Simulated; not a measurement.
# CuCl (P6_3mc): further runs

Runs on CuCl. Level: HSE06 form with a typed share of exact exchange. Tasks: single point.

All numbers are computed with an electronic-structure code; they aren't measurements. Logs are shortened: lines on timing, memory, paths and dates and some standing lists are left out, and cuts for length are marked.

**1. The crystal as given**

The structure is hexagonal, space group P6_3mc (No. 186). Conventional cell: a = 3.910 Å, b = 3.910 Å, c = 6.420 Å, α = 90.00°, β = 90.00°, γ = 120.00°. Cu (site symmetry 3m) is surrounded by 4 Cl at 2.38 to 2.47 Å. Cl (site symmetry 3m) is surrounded by 4 Cu at 2.38 to 2.47 Å.

**2. Single point, HSE06 form with a typed share of exact exchange**

File input.yaml:

```yaml
crystal:
  lattice:
    - [3.91, 0.0, 0.0]
    - [-1.955, 3.3861593288, 0.0]
    - [0.0, 0.0, 6.42]
  atoms:
    - { symbol: Cu, position: [0.6666666667, 0.3333333333, 0.5] }
    - { symbol: Cu, position: [0.3333333333, 0.6666666667, 0.0] }
    - { symbol: Cl, position: [0.6666666667, 0.3333333333, 0.885] }
    - { symbol: Cl, position: [0.3333333333, 0.6666666667, 0.385] }
hamiltonian:
  xc: { exchange: pbe, correlation: pbe, exx: { coeff: 0.25, omega: 0.1 } }
  pseudopotentials: { kind: paw }
kpoints:
  mp_grid: { grid: [4, 4, 2] }
scf:
  occupations: { method: fermi_dirac, width: 0.05 }
output:
  forces: true
  stress: true
  eigenvalues: true
  write_density: true
  write_potential: true
  elf: true
  volumetric_format: npy
```

Potentials or basis: built-in PAW.

On the command line:

```sh
$ dft run input.yaml --threads 2 --pin off --max-ram 5632MiB --backend cpu --events-out ev --progress --plain --runs-dir out
```

What it wrote:

```text
Warning: output.stress: scf.convergence.dr2_threshold = 1e-7 eV (the SCF's general default) is looser than the 4e-10 eV advised for a printed stress (1e-10 eV for each atom of the cell: 4). What an SCF threshold leaves in a stress goes as its square root, and in the free energy as the threshold itself, and one threshold admits the most on a small cell: of the crystals measured, under no hybrid functional and no lock of the moments, on runs that ended without the residual-converged pass, on stresses that held no estimate of that error, the worst erred by over 100 MPa in a component at 1e-7 eV an atom and by under 5 at 1e-10. Set scf.convergence.dr2_threshold to 4e-10 eV or tighter. The threshold is an SCF's pass mark: one that does not reach it within its budget of iterations ends unconverged, or closes short of it on a stop that the run arms, and scf.convergence.dr2_threshold's page says what that costs each kind of run
Warning: output.stress: scf.exx.energy_threshold = 1e-6 eV is looser than the 4e-8 eV advised for a stress under a hybrid functional (1e-8 eV for each atom of the cell: 4). Every SCF of the exchange loop can meet its threshold on dr2 while the loop round them stops early: no threshold on dr2 bounds what that leaves in the stress. Set scf.exx.energy_threshold to 4e-8 eV or tighter. The threshold is the loop's pass mark: a loop that does not reach it within its budget of cycles ends unconverged, and scf.exx.energy_threshold's page has the law
Warning: RAYON_NUM_THREADS=2 ignored (pool sized by the plan → 2); use --threads N
exact exchange: scf.exx.singularity resolves to wigner_seitz, which cuts the screened interaction at the faces of the exchange supercell's Wigner-Seitz cell, so that each pair interacts once, at the shortest of its separations (the periodic images that this leaves out come, for a point-like exchange hole, to about 0.085 eV on a filled level). The cut falls within the interaction's reach, and what an exchange supercell this small leaves in the energy, the band gaps and, where it is computed, the pressure is not bounded here. The exchange supercell (the smallest cell that an SCF of this deck is solved on times the 4×4×2 mesh of the exchange sum) has its nearest image at L = 12.84 Å, 1.28 times the interaction's range 1/ω = 10.00 Å. A denser mesh of the exchange sum (kpoints.mp_grid; where a k-mesh is refused, the cell repeated along its short axes), shrinks what is left. The k-mesh (kpoints.mp_grid) can leave an error of its own, as it does under a semilocal functional: two runs of this structure under PBE, one on that k-mesh and one on a denser one or on the cell repeated (per cell), show about how large it is in the energy; in a metal the hybrid's can be larger than they show. Converge the k-mesh under the hybrid itself. See scf.exx.q_mesh
Engine: dft, aarch64-unknown-linux-gnu
Pseudopotentials: kind: paw
Pseudopotential: Cu, paw, valence charge 19, recommended cutoff 420 eV (normal), Cu.paw
Pseudopotential: Cl, paw, valence charge 7, recommended cutoff 420 eV (normal), Cl.paw
Functional definition: unnamed
  parameter a_1 = 0.25
  parameter omega_1 = 0.1/angstrom
  exchange = pbe_x + (-a_1)*pbe_x_sr(omega_1) + a_1*exact_x_sr(omega_1)
  correlation = pbe_c
Crystal: 4 atoms, lattice volume = 85.000 Å³
Basis set: ecut = 420 eV, 1689 PW (Γ), exchange–correlation on 54×54×90 points (8 copies of the dense FFT grid, shifted against one another)
Bands: 32, of which v1, the nominal top of the filled ones, is band 26 counted from 1 (25 counted from 0)
Symmetry: 12 space group operations
Space group: P63mc (ITA 186), of the structure as read, at distance tolerance 4.4e-5 Å
k-points: 8 of 32
Non-local potential: Cu, projectors of the file, l = 0: 3, l = 1: 2, l = 2: 3, l = 3: 1
Non-local potential: Cl, projectors of the file, l = 0: 2, l = 1: 2, l = 2: 2
PAW form: soft (Blöchl's): semilocal exchange-correlation on the pseudo side does not see the compensation charge
PAW frozen core: Cu, regenerated for the run's functional, and the local potential with it (the file was generated under x = pbe(κ = 0.804, μ = 0.2195149727645171), c = pbe(β = 0.06672455060314922))
PAW frozen core: Cl, regenerated for the run's functional, and the local potential with it (the file was generated under x = pbe(κ = 0.804, μ = 0.2195149727645171), c = pbe(β = 0.06672455060314922))
PAW one-centre angular grid: Cu, 590 points (default); XC on 64 Gauss nodes
PAW one-centre angular grid: Cl, 110 points (default); XC on 64 Gauss nodes
Initial density: superposition of atomic densities (neutral atoms: chi_scale 0, normalization atom), corrected by the library's trained network
[... 53 lines left out ...]
Free energy (F): -15411.116201 eV
Frozen-core exchange: fock
Harris-Foulkes:  -15411.116201 eV  (|F-HF|=5.46e-11)
Internal energy: -15411.116201 eV  (E = F + TS)
E sigma→0 (E₀):  -15411.116201 eV
Fermi energy:    6.350792 eV
--- Per-component energies (eV) ---
  E_band       = -1215.757820
  E_kinetic    = 923.664364
  E_local      = -12030.584421  (includes V_loc(G=0)·N_el)
  E_nonlocal   = 897.430273
  E_hartree    = 5315.088808
  E_xc         = -303.191070
  E_vxc        = -364.164044  (∫ρ·V_xc dr)
  E_exx        = -261.198688  (= α·E_x^exact, valence–valence)
  E_paw        = -4518.096009  (= ΣΔE_a)
  E_vpaw       = -749.883467  (= ΣTr[D̂ρ^β])
  E_aug_tail   = 0.000803  (compensation charges beyond the density's cutoff)
  E_ewald      = -5433.555249
  E_core_change = -0.675012  (= ΣΔE_core)
  E_smearing   = -0.000000  (= −TS)
  E_closure    = -0.000000  (closes the sum)
  Σ components = -15411.116201   (vs F -15411.116201, Δ=0.00e0)
--- Forces (eV/Å), atoms counted from 1 ---
  atom   1  Cu     0.00000000     0.00000000     0.07119285
  atom   2  Cu    -0.00000000     0.00000000     0.07119285
  atom   3  Cl     0.00000000    -0.00000000    -0.07118839
  atom   4  Cl    -0.00000000     0.00000000    -0.07118839
  max |Σ_I F_I| component: 8.93e-6 eV/Å
--- Stress (GPa, compression-positive) ---
       -1.583983       0.000000      -0.000000
        0.000000      -1.583983      -0.000000
       -0.000000      -0.000000      -2.396465
  P = ⅓ Tr σ = -1.8548 GPa (-18.548 kbar)
--- Band table (eV; the first three rows and the last of 8) ---
  k-point 0: bands = ["-110.6740", "-110.6739", "-66.5620", "-66.5620", "-66.5619", "-66.5619", "-66.5593", "-66.5591", "-12.5908", "-12.1985", "-0.9684", "0.3153", "0.3153", "0.3234", "0.3234", "0.5174", "3.2742", "3.2742", "3.4365", "3.4365", "3.5007", "4.5049", "4.5049", "4.7664", "5.0009", "5.0009", "7.6649", "9.8991", "13.8090", "13.9938", "13.9938", "14.1858"]
  k-point 1: bands = ["-110.6739", "-110.6739", "-66.5620", "-66.5620", "-66.5620", "-66.5620", "-66.5591", "-66.5591", "-12.4003", "-12.4003", "-0.2995", "-0.2995", "0.3144", "0.3144", "0.3144", "0.3144", "3.3678", "3.3678", "3.3678", "3.3678", "4.0492", "4.0492", "4.7417", "4.7417", "4.7417", "4.7417", "9.3183", "9.3183", "13.0188", "13.0188", "14.2486", "14.2486"]
  k-point 2: bands = ["-110.6740", "-110.6739", "-66.5620", "-66.5619", "-66.5619", "-66.5618", "-66.5593", "-66.5591", "-12.4107", "-12.1136", "-0.6290", "-0.3054", "-0.1824", "0.3005", "0.3925", "0.5408", "3.1523", "3.2777", "3.3446", "3.4619", "3.5731", "3.8562", "4.1352", "4.2587", "4.5682", "4.6907", "9.2866", "11.1695", "12.4322", "13.4230", "14.1025", "14.6733"]
  k-point 7: bands = ["-110.6739", "-110.6739", "-66.5620", "-66.5620", "-66.5617", "-66.5617", "-66.5592", "-66.5592", "-12.1225", "-12.1225", "-0.8375", "-0.8375", "-0.0013", "-0.0013", "0.5358", "0.5358", "3.2902", "3.2902", "3.4470", "3.4470", "3.5772", "3.5772", "3.8439", "3.8439", "4.1444", "4.1444", "11.2506", "11.2506", "12.7447", "12.7447", "13.5990", "13.5990"]
```

v_z.tsv:

```text
# z_ang	v_es[eV]	v_tot[eV]
# format = dft-planar-average/11
# xc	{"exchange":"pbe","correlation":"pbe","exx":{"coeff":0.25,"omega":0.1}}
# density_cutoff_ev	1680
# datasets	Cu=:simpson_from_first_knot:soft:fock:shift=0	Cl=:simpson_from_first_knot:soft:fock:shift=0
# lattice	3.910000000	0.000000000	0.000000000
# lattice	-1.955000000	3.386159329	0.000000000
# lattice	0.000000000	0.000000000	6.420000000
# sites	4
# site	29	1.955000000	1.128719776	3.210000000
# site	29	0.000000000	2.257439553	0.000000000
# site	17	1.955000000	1.128719776	5.681700000
# site	17	0.000000000	2.257439553	2.471700000
0.000000	-7.590014e-1	-9.767852e0
0.142667	5.819443e-1	-7.921411e0
0.285333	1.932001e0	-5.916612e0
0.428000	3.546831e0	-3.567620e0
0.570667	5.387193e0	-9.558202e-1
0.713333	7.141455e0	1.527141e0
[... 37 lines left out ...]
6.134667	-2.995199e0	-1.248785e1
6.277333	-2.093012e0	-1.143309e1
```

Run time: 16 s. Hardware: 2 threads of Arm Neoverse V2, shared host; peak memory 0.81 GiB.

What came out:

- Free energy: -15411.1162 eV
- Pressure: -1.9 GPa
- Largest force: 0.071 eV/Å
- Band gap on the k mesh: 2.66 eV, direct

Forces on the atoms (eV/Å):
```
Cu   0.000  0.000  0.071
Cu   0.000  0.000  0.071
Cl   0.000  0.000 -0.071
Cl   0.000  0.000 -0.071
```

Caveat: the k mesh is coarse (spacing up to 0.49 Å⁻¹), so the values aren't converged, least of all with exact exchange; the PAW data sets come from PBE, with cores solved anew for the run's functional, which leaves a small shift of forces and pressure; the thresholds are loose for stress.

**3. Single point, HSE06 form with a typed share of exact exchange**

input.yaml: that of step 2 with these lines changed.

```diff
@@ -11,3 +11,6 @@
 hamiltonian:
-  xc: { exchange: pbe, correlation: pbe, exx: { coeff: 0.25, omega: 0.1 } }
+  xc:
+    exchange: pbe
+    correlation: pbe
+    exx: { coeff: 0.25, omega: 0.15 }
   pseudopotentials: { kind: paw }
@@ -21,5 +24 @@
   eigenvalues: true
-  write_density: true
-  write_potential: true
-  elf: true
-  volumetric_format: npy
```

Potentials or basis: built-in PAW.

On the command line:

```sh
$ dft run input.yaml --threads 2 --pin off --max-ram 5632MiB --backend cpu --events-out ev --progress --plain --runs-dir out
```

What it wrote:

```text
Warning: output.stress: scf.convergence.dr2_threshold = 1e-7 eV (the SCF's general default) is looser than the 4e-10 eV advised for a printed stress (1e-10 eV for each atom of the cell: 4). What an SCF threshold leaves in a stress goes as its square root, and in the free energy as the threshold itself, and one threshold admits the most on a small cell: of the crystals measured, under no hybrid functional and no lock of the moments, on runs that ended without the residual-converged pass, on stresses that held no estimate of that error, the worst erred by over 100 MPa in a component at 1e-7 eV an atom and by under 5 at 1e-10. Set scf.convergence.dr2_threshold to 4e-10 eV or tighter. The threshold is an SCF's pass mark: one that does not reach it within its budget of iterations ends unconverged, or closes short of it on a stop that the run arms, and scf.convergence.dr2_threshold's page says what that costs each kind of run
Warning: output.stress: scf.exx.energy_threshold = 1e-6 eV is looser than the 4e-8 eV advised for a stress under a hybrid functional (1e-8 eV for each atom of the cell: 4). Every SCF of the exchange loop can meet its threshold on dr2 while the loop round them stops early: no threshold on dr2 bounds what that leaves in the stress. Set scf.exx.energy_threshold to 4e-8 eV or tighter. The threshold is the loop's pass mark: a loop that does not reach it within its budget of cycles ends unconverged, and scf.exx.energy_threshold's page has the law
Warning: RAYON_NUM_THREADS=2 ignored (pool sized by the plan → 2); use --threads N
exact exchange: scf.exx.singularity resolves to wigner_seitz, which cuts the screened interaction at the faces of the exchange supercell's Wigner-Seitz cell, so that each pair interacts once, at the shortest of its separations (the periodic images that this leaves out come, for a point-like exchange hole, to about 0.005 eV on a filled level). The cut falls within the interaction's reach, and what an exchange supercell this small leaves in the energy, the band gaps and, where it is computed, the pressure is not bounded here. The exchange supercell (the smallest cell that an SCF of this deck is solved on times the 4×4×2 mesh of the exchange sum) has its nearest image at L = 12.84 Å, 1.93 times the interaction's range 1/ω = 6.67 Å. A denser mesh of the exchange sum (kpoints.mp_grid; where a k-mesh is refused, the cell repeated along its short axes), shrinks what is left. The k-mesh (kpoints.mp_grid) can leave an error of its own, as it does under a semilocal functional: two runs of this structure under PBE, one on that k-mesh and one on a denser one or on the cell repeated (per cell), show about how large it is in the energy; in a metal the hybrid's can be larger than they show. Converge the k-mesh under the hybrid itself. See scf.exx.q_mesh
[... 6 set-up lines as earlier in the session ...]
  parameter omega_1 = 0.15/angstrom
[... 2 set-up lines as earlier in the session ...]
Crystal: 4 atoms, lattice volume = 85.000 Å³
Basis set: ecut = 420 eV, 1689 PW (Γ), exchange–correlation on 54×54×90 points (8 copies of the dense FFT grid, shifted against one another)
Bands: 32, of which v1, the nominal top of the filled ones, is band 26 counted from 1 (25 counted from 0)
[... 2 set-up lines as earlier in the session ...]
k-points: 8 of 32
[... 8 set-up lines as earlier in the session ...]
Initial wavefunctions: pseudopotential atomic-orbital guess
Functional: x = pbe(κ = 0.804, μ = 0.2195149727645171), c = pbe(β = 0.06672455060314922), warm-up for x = pbe(κ = 0.804, μ = 0.2195149727645171) + 0.25 (exact − pbe) at short range (hse, ω = 0.15 Å⁻¹), c = pbe(β = 0.06672455060314922)
SCF iter   1: F=—  HF=-15410.795894 eV  |F-HF|=—  |Δ(HF+E_count)|=         —  Δρ=1.05e-3  dr2=7.25e-4  ethr=1.77e-3  ⟨swp⟩=10.8  Hψ=1197  notcnv=0
preconditioner: auto → none  [insulator: Δε(μ)=0.449 eV  Ē_g=9.317 eV  σ=0.050 eV  W_gap=0.98  n_scr=22 (ndim 8)  ℏωp=24.2 eV  f_vac=0.165  D(μ)=0.04/eV (n_scr^D=0)]
[... 41 lines left out ...]
preconditioner: auto → none  [insulator: Δε(μ)=2.488 eV  Ē_g=11.626 eV  σ=0.050 eV  W_gap=1.00  n_scr=22 (ndim 8)  ℏωp=24.2 eV  f_vac=0.182  D(μ)=0.00/eV (n_scr^D=0)]
SCF iter   2: F=—  HF=-15411.087053 eV  |F-HF|=—  |Δ(HF+E_count)|=   2.73e-9  Δρ=5.79e-7  dr2=5.94e-10  ethr=2.00e-11  ⟨swp⟩=3.8  Hψ=601  notcnv=0
SCF iter   3: F=-15411.087053 eV  HF=-15411.087053 eV  |F-HF|=4.55e-11  |Δ(HF+E_count)|=   2.64e-9  Δρ=5.13e-7  dr2=1.42e-10  ethr=2.06e-12 (applied; sched 1.00e-12)  ⟨swp⟩=3.9  Hψ=641  notcnv=0
SCF 4 converged in 3 iterations: F = -15411.087053 eV  dr2 = 1.42e-10
  Residual-converged pass: ⟨swp⟩=3.0  Hψ=575  notcnv=0  max |occ|·‖R‖ = 3.4e-7 eV (tolerance 3.7e-7 eV)  dr2=1.41e-10  dr2_onsite=1.12e-10  max |Δocc| = 3.6e-21
hybrid outer 3: dexx = +2.221e-9 eV, tail = 5.62e-10 eV, Δε = 2.46e-4 eV (about 3.07e-5 eV left of the loop's levels), ΔF = 6.17e-5 eV/Å (tail 6.04e-5)
hybrid SCF converged: 3 outer / 17 inner (+5 warm-up), last move |dexx| = 2.22e-9 eV, tail = 5.62e-10 eV
Stability not checked: this state was not tested for a lower state beside it, because the functional holds exact exchange (a hybrid, or Hartree-Fock), whose exchange loop this test does not read (fock_operator; see scf.lower_state_search)
Free energy (F): -15411.087053 eV
Frozen-core exchange: fock
Harris-Foulkes:  -15411.087053 eV  (|F-HF|=4.55e-11)
Internal energy: -15411.087053 eV  (E = F + TS)
E sigma→0 (E₀):  -15411.087053 eV
Fermi energy:    6.357628 eV
--- Per-component energies (eV) ---
  E_band       = -1210.539213
  E_kinetic    = 923.670906
  E_local      = -12030.453875  (includes V_loc(G=0)·N_el)
  E_nonlocal   = 897.311560
  E_hartree    = 5315.046343
  E_xc         = -306.158235
  E_vxc        = -366.988677  (∫ρ·V_xc dr)
  E_exx        = -255.981561  (= α·E_x^exact, valence–valence)
  E_paw        = -4520.293634  (= ΣΔE_a)
  E_vpaw       = -752.207978  (= ΣTr[D̂ρ^β])
  E_aug_tail   = 0.000803  (compensation charges beyond the density's cutoff)
  E_ewald      = -5433.555249
  E_core_change = -0.674112  (= ΣΔE_core)
  E_smearing   = -0.000000  (= −TS)
  E_closure    = -0.000000  (closes the sum)
  Σ components = -15411.087053   (vs F -15411.087053, Δ=3.64e-12)
--- Forces (eV/Å), atoms counted from 1 ---
  atom   1  Cu     0.00000000     0.00000000     0.07140926
  atom   2  Cu     0.00000000     0.00000000     0.07140926
  atom   3  Cl     0.00000000    -0.00000000    -0.07140648
  atom   4  Cl    -0.00000000     0.00000000    -0.07140648
  max |Σ_I F_I| component: 5.56e-6 eV/Å
--- Stress (GPa, compression-positive) ---
       -1.563952       0.000000      -0.000000
        0.000000      -1.563952      -0.000000
       -0.000000      -0.000000      -2.377001
  P = ⅓ Tr σ = -1.8350 GPa (-18.350 kbar)
--- Band table (eV; the first three rows and the last of 8) ---
  k-point 0: bands = ["-110.5724", "-110.5723", "-66.4605", "-66.4605", "-66.4604", "-66.4604", "-66.4577", "-66.4575", "-12.4871", "-12.0952", "-0.8644", "0.4141", "0.4141", "0.4218", "0.4218", "0.6158", "3.3743", "3.3743", "3.5364", "3.5364", "3.6008", "4.6011", "4.6011", "4.8616", "5.0957", "5.0957", "7.5838", "9.8123", "13.7195", "13.9045", "13.9045", "14.0961"]
  k-point 1: bands = ["-110.5723", "-110.5723", "-66.4604", "-66.4604", "-66.4604", "-66.4604", "-66.4576", "-66.4576", "-12.2968", "-12.2968", "-0.1985", "-0.1985", "0.4131", "0.4131", "0.4131", "0.4131", "3.4677", "3.4677", "3.4677", "3.4677", "4.1474", "4.1474", "4.8374", "4.8374", "4.8374", "4.8374", "9.2322", "9.2322", "12.9308", "12.9308", "14.1590", "14.1590"]
  k-point 2: bands = ["-110.5724", "-110.5723", "-66.4604", "-66.4603", "-66.4603", "-66.4603", "-66.4577", "-66.4575", "-12.3072", "-12.0103", "-0.5263", "-0.2048", "-0.0823", "0.3993", "0.4909", "0.6392", "3.2530", "3.3779", "3.4448", "3.5618", "3.6730", "3.9552", "4.2326", "4.3560", "4.6641", "4.7864", "9.2012", "11.0800", "12.3449", "13.3349", "14.0131", "14.5829"]
  k-point 7: bands = ["-110.5723", "-110.5723", "-66.4604", "-66.4604", "-66.4601", "-66.4601", "-66.4576", "-66.4576", "-12.0192", "-12.0192", "-0.7346", "-0.7346", "0.0985", "0.0985", "0.6344", "0.6344", "3.3905", "3.3905", "3.5470", "3.5470", "3.6769", "3.6769", "3.9425", "3.9425", "4.2419", "4.2419", "11.1628", "11.1628", "12.6547", "12.6547", "13.5107", "13.5107"]
```

Run time: 16 s. Hardware: 2 threads of Arm Neoverse V2, shared host; peak memory 0.81 GiB.

What came out:

```yaml
Free_energy: -15411.0871 eV
Pressure: -1.8 GPa
Largest_force: 0.071 eV/Å
Band_gap_on_the_k_mesh: 2.49 eV, direct
```

Forces in eV/Å, atoms in the order of the input:
```
Cu   0.000  0.000  0.071
Cu   0.000  0.000  0.071
Cl   0.000  0.000 -0.071
Cl   0.000  0.000 -0.071
```

Stress tensor (GPa, compression positive):
```
-1.56  0.00  0.00
 0.00 -1.56  0.00
 0.00  0.00 -2.38
```

Caveat: the k mesh is coarse (spacing up to 0.49 Å⁻¹), so the values aren't converged, least of all with exact exchange; the PAW data sets come from PBE, with cores solved anew for the run's functional, which leaves a small shift of forces and pressure; the thresholds are loose for stress.
